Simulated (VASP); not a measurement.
# GaN (P6_3mc) in VASP: notebook, part 2 of 2

VASP 6.6.1. Earlier steps stand in the parts before.

## 3. Optical spectrum, PBE-EpsX (atoms moved at random, drawn with an rms of 0.15 Å)

POSCAR reads:

```
GaN
1.0
    3.1800000000      0.0000000000      0.0000000000
   -1.5900000000      2.7539607840      0.0000000000
    0.0000000000      0.0000000000      5.1660000000
Ga N
2 2
Direct
    0.6384240000      0.2701120000      0.5052100000
    0.3161930000      0.6328990000     -0.0090870000
    0.6772070000      0.3268700000      0.8913110000
    0.3954140000      0.7441870000      0.3553510000
```

INCAR.step1 reads:

```
PREC     = Low            # precision mode
ENCUT    = 520            # plane-wave cutoff, eV
EDIFF    = 1E-8           # SCF threshold, eV
ISMEAR   = -5             # smearing method
SIGMA    = 0.05           # smearing width, eV
LREAL    = F              # projectors in reciprocal space
LASPH    = T              # aspherical terms in the spheres
NELM     = 100            # most SCF steps
ALGO     = Normal         # electronic algorithm
ISIF     = 2              # what is computed and relaxed
LWAVE    = F              # write WAVECAR
LCHARG   = F              # write CHGCAR
GGA      = PE             # functional
LEPSILON = T              # dielectric tensor by DFPT
```

KPOINTS.step1 reads:

```
Automatic mesh
0
G
  10 10 5
  0 0 0
```

INCAR.step2 reads:

```
PREC     = Low            # precision mode
ENCUT    = 520            # plane-wave cutoff, eV
EDIFF    = 1E-5           # SCF threshold, eV
ISMEAR   = -5             # smearing method
SIGMA    = 0.05           # smearing width, eV
LREAL    = F              # projectors in reciprocal space
LASPH    = T              # aspherical terms in the spheres
NELM     = 100            # most SCF steps
ALGO     = Normal         # electronic algorithm
ISIF     = 2              # what is computed and relaxed
LWAVE    = T              # write WAVECAR
LCHARG   = F              # write CHGCAR
NBANDS   = 42             # bands
GGA      = PE             # functional
```

KPOINTS.step2 reads:

```
regular mesh
0
Monkhorst-Pack
  3 3 2
```

INCAR.step3 reads:

```
PREC     = Low            # precision mode
ENCUT    = 520            # plane-wave cutoff, eV
EDIFF    = 1E-7           # SCF threshold, eV
ISMEAR   = -5             # smearing method
SIGMA    = 0.05           # smearing width, eV
LREAL    = F              # projectors in reciprocal space
LASPH    = T              # aspherical terms in the spheres
NELM     = 100            # most SCF steps
ALGO     = Normal         # electronic algorithm
ISIF     = 2              # what is computed and relaxed
LWAVE    = F              # write WAVECAR
LCHARG   = F              # write CHGCAR
GGA      = PE             # functional
LHFCALC  = T              # exact exchange
AEXX     = 0.1609         # exact-exchange fraction
PRECFOCK = Fast         
LOPTICS  = T              # frequency-dependent dielectric function
NBANDS   = 42             # bands
NEDOS    = 2000           # points of the DOS
CSHIFT   = 0.1          
ISTART   = 1
```

KPOINTS.step3 reads:

```
regular mesh
0
Monkhorst-Pack
  3 3 2
```

Potentials or basis: VASP PAW PBE potentials, release 64 (Ga_d, N).

Launch:

```
$ cat potpaw_PBE.64/Ga_d/POTCAR potpaw_PBE.64/N/POTCAR > POTCAR
$ cp INCAR.step1 INCAR
$ cp KPOINTS.step1 KPOINTS
$ mpirun -np 1 vasp_std > vasp.out
$ cp INCAR.step2 INCAR
$ cp KPOINTS.step2 KPOINTS
$ mpirun -np 1 vasp_std > vasp.out
$ cp INCAR.step3 INCAR
$ cp KPOINTS.step3 KPOINTS
$ mpirun -np 1 vasp_std > vasp.out
```

OUTCAR:

```text
PREC = Low
   ENCUT = 520
   EDIFF = 1E-7
   ISMEAR = -5
   LREAL = F
   LASPH = T
   NELM = 100
   ISIF = 2
   GGA = PE
   LHFCALC = T
   AEXX = 0.1609
   PRECFOCK = Fast
   ISTART = 1

 ion  position               nearest neighbor table
   1  0.638  0.270  0.505-   4 1.64   3 2.00   4 2.15   4 2.24
   2  0.316  0.633  0.991-   3 1.83   4 1.91   3 1.91   3 1.98
   3  0.677  0.327  0.891-   2 1.83   2 1.91   2 1.98   1 2.00
   4  0.395  0.744  0.355-   1 1.64   2 1.91   1 2.15   1 2.24

  LATTYP: Found a hexagonal cell.
 ALAT       =     3.1800000000
 C/A-ratio  =     1.6245283019

  Lattice vectors:

 A1 = (   3.1800000000,   0.0000000000,   0.0000000000)
 A2 = (  -1.5900000000,   2.7539607840,   0.0000000000)
 A3 = (   0.0000000000,   0.0000000000,   5.1660000000)

Analysis of symmetry for initial positions (statically):
=====================================================================
 Subroutine PRICEL returns:
 Original cell was already a primitive cell.

 Routine SETGRP: Setting up the symmetry group for a
 hexagonal supercell.

 Subroutine GETGRP returns: Found  1 space group operations
[... 490 lines left out ...]
      1.60071      0.74388      2.60991        -0.202690      7.309885      1.912241
     -0.00082      1.74298      5.11906         0.938369      1.265541      1.108102
      1.63379      0.90019      4.60451        -0.930780     -1.027744     -2.157874
      0.07416      2.04946      1.83574         0.195101     -7.547682     -0.862470
 -----------------------------------------------------------------------------------
    total drift:                               -0.001549      0.014785     -0.004645

  FREE ENERGIE OF THE ION-ELECTRON SYSTEM (eV)
  ---------------------------------------------------
  free  energy   TOTEN  =       -27.1748106655 eV

  energy  without entropy=      -27.1748106655  energy(sigma->0) =      -27.17481067

 electrical conductivity sigma (Mega S m-1) (frequency dependency in vasprun.xml)
  --------------------------------------------------------------------------------------
       0.000       0.000       0.000
       0.000       0.000       0.000
       0.000       0.000       0.000

  frequency dependent IMAGINARY DIELECTRIC FUNCTION (independent particle, no local field effects) density-density
     E(ev)      X         Y         Z        XY        YZ        ZX
  --------------------------------------------------------------------------------------------------------------
     0.00000     0.00000     0.00000     0.00000     0.00000     0.00000     0.00000
     0.64068     0.00972     0.00926     0.00684     0.00009    -0.00086    -0.00007
     1.28137     0.02068     0.01957     0.01443     0.00022    -0.00191    -0.00015
     1.92205     0.03470     0.03239     0.02377     0.00041    -0.00344    -0.00028
     2.56274     0.05553     0.05042     0.03674     0.00082    -0.00614    -0.00050
     3.20342     0.09449     0.08048     0.05793     0.00198    -0.01216    -0.00099
[... 92 lines left out ...]
    62.78704     0.00061     0.00061     0.00057     0.00000    -0.00000    -0.00000
    63.42773     0.00059     0.00059     0.00054     0.00000    -0.00000    -0.00000

  frequency dependent      REAL DIELECTRIC FUNCTION (independent particle, no local field effects) density-density
     E(ev)        X           Y           Z          XY          YZ          ZX
  --------------------------------------------------------------------------------------------------------------
     0.00000     5.51200     5.54970     4.60481     0.01311    -0.10082    -0.00245
     0.64068     5.54279     5.57907     4.62653     0.01341    -0.10353    -0.00266
     1.28137     5.63900     5.67045     4.69399     0.01438    -0.11222    -0.00337
     1.92205     5.81382     5.83483     4.81493     0.01633    -0.12895    -0.00473
     2.56274     6.09699     6.09577     5.00581     0.02009    -0.15862    -0.00715
     3.20342     6.55974     6.50418     5.30166     0.02822    -0.21389    -0.01168
[... 92 lines left out ...]
    62.78704     0.84186     0.84080     0.85566    -0.00031    -0.00052    -0.00006
    63.42773     0.84571     0.84465     0.85922    -0.00030    -0.00052    -0.00007

  frequency dependent IMAGINARY DIELECTRIC FUNCTION (independent particle, no local field effects) current-current
     E(ev)      X         Y         Z        XY        YZ        ZX
  --------------------------------------------------------------------------------------------------------------
     0.00000    26.42800    26.90346    23.55130    -0.02918    -0.56473    -0.02246
     0.64068     1.33929     1.36314     1.19266    -0.00137    -0.03005    -0.00126
     1.28137     0.69823     0.71020     0.62035    -0.00053    -0.01808    -0.00087
     1.92205     0.50170     0.50947     0.44368    -0.00010    -0.01636    -0.00090
     2.56274     0.42403     0.42872     0.37157     0.00039    -0.01901    -0.00118
     3.20342     0.41252     0.41112     0.35345     0.00149    -0.02850    -0.00187
[... 92 lines left out ...]
    62.78704     0.00011     0.00011     0.00011     0.00000    -0.00000    -0.00000
    63.42773     0.00010     0.00010     0.00010     0.00000    -0.00000    -0.00000

  frequency dependent      REAL DIELECTRIC FUNCTION (independent particle, no local field effects) current-current
     E(ev)        X           Y           Z          XY          YZ          ZX
  --------------------------------------------------------------------------------------------------------------
     0.00000     5.23017     5.30631     4.76985    -0.00469    -0.09017    -0.00357
     0.64068     5.25861     5.33489     4.79385    -0.00455    -0.09303    -0.00380
     1.28137     5.34764     5.42418     4.86881    -0.00408    -0.10232    -0.00451
     1.92205     5.50928     5.58556     5.00403    -0.00309    -0.12046    -0.00589
     2.56274     5.77080     5.84401     5.21989    -0.00105    -0.15350    -0.00838
     3.20342     6.19791     6.25593     5.56201     0.00378    -0.21815    -0.01309
[... 92 lines left out ...]
    62.78704     0.84803     0.84746     0.85525     0.00015    -0.00077    -0.00000
    63.42773     0.85175     0.85117     0.85882     0.00014    -0.00078    -0.00001
```

OUTCAR.step1:

```text
PREC = Low
   ENCUT = 520
   EDIFF = 1E-8
   ISMEAR = -5
   LREAL = F
   LASPH = T
   NELM = 100
   ISIF = 2
   GGA = PE
   LEPSILON = T

 ion  position               nearest neighbor table
   1  0.638  0.270  0.505-   4 1.64   3 2.00   4 2.15   4 2.24
   2  0.316  0.633  0.991-   3 1.83   4 1.91   3 1.91   3 1.98
[... 896 lines left out ...]
 ion    1
    1     2.65010     0.01122     0.03283
    2     0.00604     2.96204     0.02369
    3     0.01894    -0.17870     2.56446
 ion    2
    1     2.64489     0.01204    -0.00571
    2     0.00759     2.66672    -0.06181
    3     0.01468     0.14411     2.98692
 ion    3
    1    -2.61312    -0.00116    -0.00354
    2     0.00135    -2.66131     0.06417
    3     0.00452     0.01489    -2.70561
 ion    4
    1    -2.68188    -0.02211    -0.02358
    2    -0.01498    -2.96745    -0.02604
    3    -0.03814     0.01970    -2.84576
```

The run converged, but some of its settings lie outside the range that counts as converged, so its numbers aren't taken as properties of the crystal.

Results:

```
Free energy   : -27.1748 eV
Pressure      : 14.5 GPa
Largest force : 7.599 eV/Å
```

Caveat: the k mesh is coarse (spacing up to 0.76 Å⁻¹), so the values aren't converged, least of all with exact exchange; spectra need much finer meshes, so this one isn't converged; independent-particle spectra lack excitons; the PAW data sets were made with another functional, which shifts forces and pressure a little.
